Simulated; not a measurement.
Crystal: CsI.

```
CELL_PARAMETERS angstrom
4.56670 0.00000 0.00000
0.00000 4.56670 0.00000
0.00000 0.00000 4.56670
ATOMIC_POSITIONS crystal
Cs 0.00000 0.00000 0.00000
I 0.50000 0.50000 0.50000
```

| Quantity | Value |
| --- | --- |
| Program | unnamed code |
| Task | relaxation of cell and atoms |
| Functional | BLYP |
| Dispersion | D4 |
| Potentials or basis | built-in PAW |
| Cutoff | 420 eV (not typed: the program's choice for these potentials) |
| k mesh | 6 × 6 × 6 |
| Occupations | fermi-dirac, width 0.05 eV |
| Spin | no spin polarisation |

At the start: volume 47.62 Å³/atom.

How do energy, volume and symmetry change on relaxing?

It ends after 4 steps and the volume is 50.16 Å³/atom (+5.3 %); space group Pm-3m (No. 221, to 0.05 Å).

Step by step:
```tsv
step	energy change (eV)	largest force (eV/Å)	volume (Å³)
1	0.0000	0.0000	95.24
2	-0.0066	0.0000	97.14
3	-0.0109	0.0000	100.32
4	-0.0112	0.0000	100.32
```

Final structure:
```
Cs I
1.0
     4.64658    0.00000    0.00000
     0.00000    4.64658    0.00000
     0.00000    0.00000    4.64658
Cs I
1 1
Direct
  0.00000 0.00000 0.00000
  0.50000 0.50000 0.50000
```

Caveat: the plane-wave basis is chosen anew once the cell has moved, so the energies of steps on either side of that aren't comparable; the PAW data sets come from PBE, with cores solved anew for the run's functional, which leaves a small shift of forces and pressure.

The BLYP+D4 cell relaxation behind this (2 atoms in its input) took 8 s on 2 threads of Intel Xeon at 2.5 GHz (Skylake/Cascade Lake), with a peak memory of 0.41 GiB. Launch command: `dft run input.yaml --threads 2 --pin off --max-ram 5632MiB --backend cpu --events-out ev --progress --plain --runs-dir out`. The host was shared with other jobs. The program was a development build.
